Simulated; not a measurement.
Trigonal deformation path in ScAl2

These are results of DFT PBE, scalar-relativistic, plane waves, PAW, not measurements. Cutoff 420 eV, Γ-centred 12×12×12 k-points, Gaussian smearing of 0.15 eV. No spin polarisation. Energies are free energies at this smearing, counted from the undisturbed cell; pressure is positive in compression.

The undisturbed cell (relaxed at this level; it needn't be the usual structure):

```xyz
6
Lattice="0.0000 3.7933 3.7933 3.7933 0.0000 3.7933 3.7933 3.7933 0.0000" Properties=species:S:1:pos:R:3 pbc="T T T"
Sc    3.7933    3.7933    3.7933
Sc    5.6899    5.6899    5.6899
Al    0.9483    0.9483    0.9483
Al    0.9483    2.8450    2.8450
Al    2.8450    0.9483    2.8450
Al    2.8450    2.8450    0.9483
```

At fixed volume and fractional coordinates, lengths along (0.577, 0.577, 0.577) are scaled against those across it; ρ is that ratio over its starting value. The cell is metallic on the mesh throughout.

| ρ | ΔE (meV/atom) | pressure (GPa) |
| --- | --- | --- |
| 0.500 | ? | ? |
| 0.710 | 578.4 | 7.7 |
| 1.000 | 0.0 | 0.0 |
| 1.410 | 471.2 | 10.4 |
| 2.000 | 1728.9 | 37.3 |

Task: Give the withheld values.

Result: ΔE (meV/atom) at ρ = 0.500: 1330.2; pressure (GPa) at ρ = 0.500: 16.7.

Run times: 4 of the runs behind this (PBE single point; inputs of 6 atoms) took 9.8 to 28 s of wall time each, on one thread of Arm Neoverse V1. Launch command: `dft run input.yaml --threads 1 --pin off --max-ram 2560MiB --backend cpu --events-out ev --progress --plain --runs-dir out`. The hosts were shared, so the times are rough. The program was a development build.
